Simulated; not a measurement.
# CaSnO3 (Pm-3m): reference runs

Aim: a first look at CaSnO3 with PBE, on the cell as given and on a disturbed one.

All numbers are computed with an electronic-structure code; they aren't measurements. Logs are shortened: lines on timing, memory, paths and dates and some standing lists are left out, and cuts for length are marked.

### 1 The structure

The structure is cubic, space group Pm-3m (No. 221). Conventional cell: a = 4.066 Å, b = 4.066 Å, c = 4.066 Å, α = 90.00°, β = 90.00°, γ = 90.00°. Around Sn (site symmetry m-3m) lie 6 O at 2.03 Å. Around Ca (site symmetry m-3m) lie 12 O at 2.88 Å. O (site symmetry 4/mmm) has 2 Sn at 2.03 Å as nearest neighbours.

The cell comes from a database or a generator and needn't be the stable form of this composition.

### 2 Single point, PBE

input.yaml

```yaml
crystal:
  lattice:
    - [4.066424, 0.0, 0.0]
    - [0.0, 4.066424, 0.0]
    - [0.0, 0.0, 4.066424]
  atoms:
    - { symbol: Sn, position: [0.5, 0.5, 0.5] }
    - { symbol: Ca, position: [0.0, 0.0, 0.0] }
    - { symbol: O, position: [0.5, 0.0, 0.5] }
    - { symbol: O, position: [0.5, 0.5, 0.0] }
    - { symbol: O, position: [0.0, 0.5, 0.5] }
hamiltonian:
  xc: pbe
  pseudopotentials: { kind: paw }
kpoints:
  mp_grid: { grid: [7, 7, 7] }
scf:
  occupations: { method: fermi_dirac, width: 0.05 }
output:
  forces: true
  stress: true
  eigenvalues: true
```

Potentials or basis: built-in PAW.

The run is started by

```console
$ dft run input.yaml --threads 2 --pin off --max-ram 5120MiB --backend cpu --events-out ev --progress --plain --runs-dir out
```

Output:

```text
Warning: RAYON_NUM_THREADS=2 ignored (pool sized by the plan → 2); use --threads N
Engine: dft, x86_64-unknown-linux-gnu
Pseudopotentials: kind: paw
Pseudopotential: Sn, paw, valence charge 14, recommended cutoff 420 eV (normal), Sn.paw
Pseudopotential: Ca, paw, valence charge 10, recommended cutoff 420 eV (normal), Ca.paw
Pseudopotential: O, paw, valence charge 6, recommended cutoff 420 eV (normal), O.paw
Functional definition: PBE
  parameter kappa = 0.804
  parameter beta = 0.06672455060314922
  exchange = pbe_x(kappa = kappa, mu = beta*pi^2/3)
  correlation = pbe_c(beta = beta)
Crystal: 5 atoms, lattice volume = 67.242 Å³
Basis set: ecut = 420 eV, 1357 PW (Γ), exchange–correlation on 60×60×60 points (8 copies of the dense FFT grid, shifted against one another)
Bands: 26, of which v1, the nominal top of the filled ones, is band 21 counted from 1 (20 counted from 0)
Symmetry: 48 space group operations
Space group: Pm-3m (ITA 221), of the structure as read, at distance tolerance 4.1e-5 Å
k-points: 20 of 343
Non-local potential: Sn, projectors of the file, l = 0: 2, l = 1: 2, l = 2: 2, l = 3: 2
Non-local potential: Ca, projectors of the file, l = 0: 3, l = 1: 2, l = 2: 2
Non-local potential: O, projectors of the file, l = 0: 2, l = 1: 2, l = 2: 1
PAW form: soft (Blöchl's): semilocal exchange-correlation on the pseudo side does not see the compensation charge
PAW one-centre angular grid: Sn, 590 points (default); XC on 64 Gauss nodes
PAW one-centre angular grid: Ca, 110 points (default); XC on 64 Gauss nodes
PAW one-centre angular grid: O, 110 points (default); XC on 64 Gauss nodes
Initial density: superposition of atomic densities (neutral atoms: chi_scale 0, normalization atom), corrected by the library's trained network
Initial wavefunctions: pseudopotential atomic-orbital guess
Functional: x = pbe(κ = 0.804, μ = 0.2195149727645171), c = pbe(β = 0.06672455060314922)
SCF iter   1: F=—  HF=-9546.181841 eV  |F-HF|=—  |Δ(HF+E_count)|=         —  Δρ=1.30e-3  dr2=9.33e-4  ethr=1.77e-3  ⟨swp⟩=7.1  Hψ=2588  notcnv=0
preconditioner: auto → Resta (q_TF=auto, 2.522 Å⁻¹)  ε∞=3.7  [insulator: Δε(μ)=1.421 eV  Ē_g=17.307 eV  σ=0.050 eV  W_gap=1.00  n_scr=18 (ndim 8)  ℏωp=28.6 eV  f_vac=0.005  D(μ)=0.00/eV (n_scr^D=0)  ε∞_Penn≈3.7]
SCF iter   2: F=—  HF=-9546.182162 eV  |F-HF|=—  |Δ(HF+E_count)|=   3.22e-4  Δρ=5.35e-4  dr2=1.57e-4  ethr=2.22e-6  ⟨swp⟩=2.3  Hψ=1110  notcnv=0  defer=1
SCF iter   3: F=—  HF=-9546.182298 eV  |F-HF|=—  |Δ(HF+E_count)|=   1.36e-4  Δρ=2.53e-4  dr2=4.27e-5  ethr=3.74e-7  ⟨swp⟩=2.7  Hψ=919  notcnv=0  defer=2
SCF iter   4: F=—  HF=-9546.182404 eV  |F-HF|=—  |Δ(HF+E_count)|=   1.06e-4  Δρ=4.60e-5  dr2=1.22e-6  ethr=1.02e-7  ⟨swp⟩=2.5  Hψ=823  notcnv=0  defer=2
SCF iter   5: F=—  HF=-9546.182404 eV  |F-HF|=—  |Δ(HF+E_count)|=   1.14e-7  Δρ=1.24e-5  dr2=1.09e-7  ethr=2.90e-9  ⟨swp⟩=2.5  Hψ=815  notcnv=0  defer=2
SCF iter   6: F=-9546.182404 eV  HF=-9546.182404 eV  |F-HF|=5.43e-9  |Δ(HF+E_count)|=   2.87e-8  Δρ=4.28e-6  dr2=6.70e-9  ethr=2.38e-10  ⟨swp⟩=8.2  Hψ=2140  notcnv=0
SCF 1 converged in 6 iterations: F = -9546.182404 eV  dr2 = 6.70e-9
SCF converged after 6 iterations
Free energy (F): -9546.182404 eV
Harris-Foulkes:  -9546.182404 eV  (|F-HF|=5.43e-9)
Internal energy: -9546.182404 eV  (E = F + TS)
E sigma→0 (E₀):  -9546.182404 eV
Entropy (-TS):   -0.000000 eV (-0.000 meV/atom)
Fermi energy:    9.245322 eV
--- Per-component energies (eV) ---
  E_band       = -189.049610
  E_kinetic    = 992.756099
  E_local      = -2514.040813  (includes V_loc(G=0)·N_el)
  E_nonlocal   = 178.271897
  E_hartree    = 1124.235588
  E_xc         = -739.066411
  E_vxc        = -548.115712  (∫ρ·V_xc dr)
  E_paw        = -5481.568446  (= ΣΔE_a)
  E_vpaw       = -546.398394  (= ΣTr[D̂ρ^β])
  E_aug_tail   = 0.007338  (compensation charges beyond the density's cutoff)
  E_ewald      = -3106.777658
  E_smearing   = -0.000000  (= −TS)
  E_closure    = -0.000000  (closes the sum)
  Σ components = -9546.182404   (vs F -9546.182404, Δ=0.00e0)
--- Forces (eV/Å), atoms counted from 1 ---
  atom   1  Sn     0.00000000    -0.00000000     0.00000000
  atom   2  Ca     0.00000000     0.00000000    -0.00000000
  atom   3  O      0.00000000    -0.00000000    -0.00000000
  atom   4  O      0.00000000     0.00000000    -0.00000000
  atom   5  O      0.00000000     0.00000000     0.00000000
  max |Σ_I F_I| component: 9.40e-29 eV/Å
--- Stress (GPa, compression-positive) ---
       -0.452245       0.000000      -0.000000
       -0.000000      -0.452245       0.000000
        0.000000       0.000000      -0.452245
  P = ⅓ Tr σ = -0.4522 GPa (-4.522 kbar)
--- Band table (eV; the first three rows and the last of 20) ---
  k-point 0: bands = ["-31.2845", "-12.2238", "-12.2238", "-12.2238", "-12.1610", "-12.1610", "-11.1970", "-11.1970", "-11.1970", "-9.6394", "-6.2261", "-6.2261", "3.4684", "3.4684", "3.4684", "7.4670", "7.4670", "7.4670", "7.5373", "7.5373", "7.5373", "9.8733", "13.0024", "13.0024", "13.4319", "14.0980"]
  k-point 1: bands = ["-31.2840", "-12.2705", "-12.2237", "-12.2237", "-12.1602", "-12.0739", "-11.1993", "-11.1993", "-11.1968", "-9.5407", "-6.4952", "-6.2221", "3.5154", "3.5154", "3.5483", "7.0608", "7.3374", "7.4041", "7.4041", "7.5016", "7.5016", "10.6342", "13.1806", "13.2270", "13.7973", "14.1211"]
  k-point 2: bands = ["-31.2827", "-12.3384", "-12.2234", "-12.2234", "-12.1585", "-11.9059", "-11.2046", "-11.2046", "-11.1965", "-9.2424", "-7.1695", "-6.2130", "3.6246", "3.6246", "3.7461", "6.3175", "7.0718", "7.2614", "7.2614", "7.4231", "7.4231", "12.1548", "13.6066", "13.7104", "14.1745", "14.6299"]
  k-point 19: bands = ["-31.2765", "-12.2769", "-12.2753", "-12.2753", "-11.5417", "-11.5417", "-11.2246", "-11.2216", "-11.2216", "-8.2599", "-8.0776", "-8.0776", "-0.2974", "5.5994", "5.6783", "5.6783", "7.5876", "7.5876", "8.3702", "8.3702", "8.4510", "13.4418", "13.5659", "13.5659", "14.9031", "14.9031"]
```

It took 1.6 s on 2 threads of Intel Xeon at 2.50GHz (Skylake/Cascade Lake), shared host; peak memory 0.37 GiB.

What came out:

```
Free energy            : -9546.1824 eV
Pressure               : -0.5 GPa
Band gap on the k mesh : 1.42 eV, indirect (least direct gap 2.34 eV)
```

Caveat: odd divisions of the mesh miss points on the zone boundary, where band edges often lie, so the gap on the mesh can be too wide; the pressure holds a Pulay correction of +0.6 GPa for the finite cutoff; spin-orbit coupling is left out, which moves the levels of the heavy elements. A k mesh can miss the band edges.

### 3 Single point, PBE (atoms moved at random, drawn with an rms of 0.05 Å)

input.yaml

```yaml
crystal:
  lattice:
    - [4.066424, 0.0, 0.0]
    - [0.0, 4.066424, 0.0]
    - [0.0, 0.0, 4.066424]
  atoms:
    - { symbol: Sn, position: [0.493557, 0.501003, 0.514073] }
    - { symbol: Ca, position: [-0.009736, -0.00109, 6.0e-06] }
    - { symbol: O, position: [0.487894, 0.006276, 0.511821] }
    - { symbol: O, position: [0.498134, 0.502751, 0.011346] }
    - { symbol: O, position: [0.00794, 0.497902, 0.492397] }
hamiltonian:
  xc: pbe
  pseudopotentials: { kind: paw }
kpoints:
  mp_grid: { grid: [7, 7, 7] }
scf:
  occupations: { method: fermi_dirac, width: 0.05 }
output:
  forces: true
  stress: true
  eigenvalues: true
  write_density: true
  write_potential: true
  elf: true
  volumetric_format: npy
```

Potentials or basis: built-in PAW.

The run is started by

```console
$ dft run input.yaml --threads 2 --pin off --max-ram 5120MiB --backend cpu --events-out ev --progress --plain --runs-dir out
```

Output:

```text
Warning: RAYON_NUM_THREADS=2 ignored (pool sized by the plan → 2); use --threads N
[... 10 set-up lines as earlier in the session ...]
Crystal: 5 atoms, lattice volume = 67.242 Å³
Basis set: ecut = 420 eV, 1357 PW (Γ), exchange–correlation on 60×60×60 points (8 copies of the dense FFT grid, shifted against one another)
Bands: 26, of which v1, the nominal top of the filled ones, is band 21 counted from 1 (20 counted from 0)
Symmetry: 1 space group operations
Space group: P1 (ITA 1), of the structure as read, at distance tolerance 4.1e-5 Å
k-points: 172 of 343 (time reversal used)
[... 10 set-up lines as earlier in the session ...]
SCF iter   1: F=—  HF=-9546.118321 eV  |F-HF|=—  |Δ(HF+E_count)|=         —  Δρ=1.30e-3  dr2=8.85e-4  ethr=1.77e-3  ⟨swp⟩=7.1  Hψ=22500  notcnv=0
preconditioner: auto → Resta (q_TF=auto, 2.522 Å⁻¹)  ε∞=3.7  [insulator: Δε(μ)=1.429 eV  Ē_g=17.299 eV  σ=0.050 eV  W_gap=1.00  n_scr=18 (ndim 8)  ℏωp=28.6 eV  f_vac=0.004  D(μ)=0.00/eV (n_scr^D=0)  ε∞_Penn≈3.7]
SCF iter   2: F=—  HF=-9546.118778 eV  |F-HF|=—  |Δ(HF+E_count)|=   4.56e-4  Δρ=5.40e-4  dr2=1.48e-4  ethr=2.11e-6  ⟨swp⟩=2.2  Hψ=9547  notcnv=0  defer=6
SCF iter   3: F=—  HF=-9546.118918 eV  |F-HF|=—  |Δ(HF+E_count)|=   1.41e-4  Δρ=2.59e-4  dr2=4.09e-5  ethr=3.53e-7  ⟨swp⟩=2.8  Hψ=7845  notcnv=0  defer=7
SCF iter   4: F=—  HF=-9546.119003 eV  |F-HF|=—  |Δ(HF+E_count)|=   8.48e-5  Δρ=8.51e-5  dr2=4.11e-6  ethr=9.75e-8  ⟨swp⟩=2.3  Hψ=6758  notcnv=0  defer=9
SCF iter   5: F=—  HF=-9546.119003 eV  |F-HF|=—  |Δ(HF+E_count)|=   4.81e-7  Δρ=4.58e-5  dr2=1.16e-6  ethr=9.77e-9  ⟨swp⟩=2.1  Hψ=6330  notcnv=0  defer=9
SCF iter   6: F=-9546.119003 eV  HF=-9546.119003 eV  |F-HF|=2.16e-8  |Δ(HF+E_count)|=   9.93e-8  Δρ=9.77e-6  dr2=5.26e-8  ethr=2.38e-10  ⟨swp⟩=11.3  Hψ=31928  notcnv=0
SCF 1 converged in 6 iterations: F = -9546.119003 eV  dr2 = 5.26e-8
SCF converged after 6 iterations
Free energy (F): -9546.119003 eV
Harris-Foulkes:  -9546.119003 eV  (|F-HF|=2.16e-8)
Internal energy: -9546.119003 eV  (E = F + TS)
E sigma→0 (E₀):  -9546.119003 eV
Entropy (-TS):   -0.000000 eV (-0.000 meV/atom)
Fermi energy:    9.250533 eV
--- Per-component energies (eV) ---
  E_band       = -189.008664
  E_kinetic    = 992.901683
  E_local      = -2516.018536  (includes V_loc(G=0)·N_el)
  E_nonlocal   = 178.302996
  E_hartree    = 1125.164310
  E_xc         = -739.116440
  E_vxc        = -548.176214  (∫ρ·V_xc dr)
  E_paw        = -5481.546837  (= ΣΔE_a)
  E_vpaw       = -546.358137  (= ΣTr[D̂ρ^β])
  E_aug_tail   = 0.007341  (compensation charges beyond the density's cutoff)
  E_ewald      = -3105.813520
  E_smearing   = -0.000000  (= −TS)
  E_closure    = 0.000000  (closes the sum)
  Σ components = -9546.119003   (vs F -9546.119003, Δ=0.00e0)
--- Forces (eV/Å), atoms counted from 1 ---
  atom   1  Sn     1.06987558     0.38279957    -0.33837920
  atom   2  Ca     0.04497766     0.02245278     0.14548197
  atom   3  O      0.22318297    -0.58589997     0.13249953
  atom   4  O      0.21835444     0.08859469    -0.07532311
  atom   5  O     -1.55637873     0.09206178     0.13573103
  max |Σ_I F_I| component: 1.19e-5 eV/Å
--- Stress (GPa, compression-positive) ---
        0.446537      -0.022500       0.203157
       -0.022500      -0.149026       0.013258
        0.203158       0.013258      -0.336766
  P = ⅓ Tr σ = -0.0131 GPa (-0.131 kbar)
--- Band table (eV; the first three rows and the last of 172) ---
  k-point 0: bands = ["-31.2843", "-12.2281", "-12.2256", "-12.2245", "-12.1679", "-12.1552", "-11.1958", "-11.1946", "-11.1920", "-9.6475", "-6.2263", "-6.2208", "3.4680", "3.4694", "3.4929", "7.4544", "7.4552", "7.4713", "7.5206", "7.5409", "7.5474", "9.8849", "12.9997", "13.0065", "13.4446", "14.0979"]
  k-point 1: bands = ["-31.2837", "-12.2729", "-12.2245", "-12.2240", "-12.1665", "-12.0723", "-11.1981", "-11.1950", "-11.1938", "-9.5484", "-6.4960", "-6.2160", "3.5150", "3.5393", "3.5485", "7.0457", "7.3348", "7.3990", "7.4026", "7.5019", "7.5145", "10.6366", "13.1799", "13.2279", "13.8076", "14.1175"]
  k-point 2: bands = ["-31.2825", "-12.3398", "-12.2240", "-12.2234", "-12.1655", "-11.9058", "-11.2033", "-11.1998", "-11.1940", "-9.2489", "-7.1705", "-6.2070", "3.6243", "3.6518", "3.7398", "6.3136", "7.0711", "7.2518", "7.2565", "7.4264", "7.4413", "12.1481", "13.6058", "13.7096", "14.1722", "14.6265"]
  k-point 171: bands = ["-31.2804", "-12.3535", "-12.2381", "-12.2346", "-12.0569", "-11.7481", "-11.2190", "-11.2097", "-11.1986", "-8.7151", "-7.8952", "-6.5962", "2.1316", "4.4004", "5.3538", "5.6724", "6.3583", "7.0402", "7.3807", "7.5296", "7.7129", "13.8381", "14.1268", "14.2073", "14.5531", "14.7778"]
```

rho_z.tsv:

```text
# z_ang	rho[e/angstrom^3]
# format = dft-planar-average/11
# lattice	4.066424000	0.000000000	0.000000000
# lattice	0.000000000	4.066424000	0.000000000
# lattice	0.000000000	0.000000000	4.066424000
# sites	5
# site	50	2.007012030	2.037290623	2.090438785
# site	20	-0.039590704	-0.004432402	0.000024399
# site	8	1.983983871	0.025520877	2.081281198
# site	8	2.025624053	2.044398732	0.046137647
# site	8	0.032287407	2.024680642	2.002294978
0.000000	9.239566e-1
0.135547	8.910038e-1
0.271095	7.640631e-1
0.406642	5.844768e-1
0.542190	4.064951e-1
0.677737	2.717292e-1
[... 22 lines left out ...]
3.795329	7.073602e-1
3.930877	8.541143e-1
```

It took 27 s on 2 threads of Intel Xeon at 2.50GHz (Skylake/Cascade Lake), shared host; peak memory 0.59 GiB.

What came out:

* Free energy: -9546.1190 eV
* Pressure: 0.0 GPa
* Largest force: 1.565 eV/Å
* Band gap on the k mesh: 1.43 eV, indirect (least direct gap 2.34 eV)

Forces in eV/Å, atoms in the order of the input:
```
Sn   1.070  0.383 -0.338
Ca   0.045  0.022  0.145
O    0.223 -0.586  0.132
O    0.218  0.089 -0.075
O   -1.556  0.092  0.136
```

Stress tensor (GPa, compression positive):
```
 0.45 -0.02  0.20
-0.02 -0.15  0.01
 0.20  0.01 -0.34
```

Levels at points of the mesh, in eV from the valence-band top:
```
           k point  band 19  band 20  band 21  band 22  band 23  band 24
(0.00, 0.00, 0.00)    -0.93    -0.91    -0.91     1.43     4.55     4.55
```

Caveat: odd divisions of the mesh miss points on the zone boundary, where band edges often lie, so the gap on the mesh can be too wide; the pressure holds a Pulay correction of +0.6 GPa for the finite cutoff; spin-orbit coupling is left out, which moves the levels of the heavy elements. A k mesh can miss the band edges.
